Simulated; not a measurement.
**Two runs on YHg**

The cell is COD entry 1523310, as deposited and not checked against the literature; nothing was relaxed. The listed cell was then made from it by scaling, straining or moving an atom.

First run: DFT, PBE, all-electron PAW with datasets made for the crystal, scalar-relativistic.

Command: `dft run input.yaml --threads 1 --pin off --max-ram 2048MiB --backend cpu --events-out ev --progress --plain --runs-dir out` The run took about 8.6 s on 1 thread of a shared machine.

```yaml
crystal:
  lattice:
    - [3.7542144122, 0.0, 0.0]
    - [0.0, 3.7542144122, 0.0]
    - [0.0, 0.0, 3.7542144122]
  atoms:
    - { symbol: "Y", position: [0.5, 0.5, 0.5] }
    - { symbol: Hg, position: [0.0, 0.0, 0.0] }
kpoints:
  mp_grid: { grid: [11, 11, 11] }
scf:
  occupations: { method: fermi_dirac, width: 0.08 }
hamiltonian:
  xc: pbe
  pseudopotentials: { kind: all_electron, datasets: crystal }
output:
  forces: true
  stress: true
  eigenvalues: true
  efg: { contact_densities: true }
```

Result: converged; pressure -1.37 GPa; 8 SCF iterations.

Spin polarisation is left out, and whether a magnetic state lies lower isn't shown here.

Spin–orbit coupling is left out, though it moves levels of the heavy atoms by tenths of an eV or more.

The input is then changed:

```diff
@@ -8,7 +8,8 @@
     - { symbol: Hg, position: [0.0, 0.0, 0.0] }
 kpoints:
-  mp_grid: { grid: [11, 11, 11] }
+  mp_grid: { grid: [16, 16, 16] }
 scf:
   occupations: { method: fermi_dirac, width: 0.08 }
+  lower_state_search: light
 hamiltonian:
   xc: pbe
```

Question: What does the second run give?

Answer: It converged; energy at zero smearing -0.2 meV/atom from the first run; pressure -1.35 GPa; 8 SCF iterations.
